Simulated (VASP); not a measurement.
Set up this calculation in VASP 6.6.1, as the native input.

```yaml
Task: single point
Functional: PBE
Potentials_or_basis: VASP PAW PBE potentials, release 64 (Sr_sv, Zr_sv, O)
Cutoff: 520 eV
k_mesh: 4 × 4 × 4
Occupations: fermi-dirac, width 0.05 eV
Spin: no spin polarisation
Dipole_correction: no
Further_INCAR_settings: ALGO = Normal; EDIFF = 1e-06; NBANDS = 28
```

The structure of SrZrO3 lies in POSCAR:

```
SrZrO3
1.0
    4.0527580000      0.0000000000      0.0000000000
    0.0000000000      4.0527580000      0.0000000000
    0.0000000000      0.0000000000      4.0527580000
Sr Zr O
1 1 3
Direct
    0.4912893886      0.4908124295      0.5077201748
    0.0073305635     -0.0008159875     -0.0023973798
    0.5060768494      0.0444583664     -0.0186924559
   -0.0058829074      0.5038043229     -0.0103756504
    0.0057138867      0.0067065440      0.5004562325
```

The input as run:

INCAR

```
SYSTEM = SrZrO3
ALGO = Normal ; EDIFF = 1E-6
ENCUT = 520 ; GGA = PE
ISIF = 2 ; ISMEAR = -1
LASPH = .True. ; LCHARG = .True.
LELF = .True. ; LREAL = .False.
LVHAR = .True. ; LWAVE = .False.
NBANDS = 28 ; NELM = 100
PREC = Accurate ; SIGMA = 0.05
```

KPOINTS

```
k-points
0
Gamma
  4 4 4
  0 0 0
```

Potentials or basis: VASP PAW PBE potentials, release 64 (Sr_sv, Zr_sv, O).

Command:

```console
$ cat potpaw_PBE.64/Sr_sv/POTCAR potpaw_PBE.64/Zr_sv/POTCAR potpaw_PBE.64/O/POTCAR > POTCAR
$ mpirun -np 1 vasp_std > vasp.out
```

Results of the run:

The pressure is 16.2 GPa, the largest force is 0.628 eV/Å and the band gap on the k mesh is 3.47 eV, indirect (least direct gap 3.65 eV).

Caveat: so large a pressure means that the cell lies far from this level's equilibrium, or that cutoff or potentials fall short.

Wall time 36 s on 1 thread of Intel(R) Xeon(R) Platinum 8559C (Emerald Rapids), with other jobs on the host, peak memory 0.21 GiB.
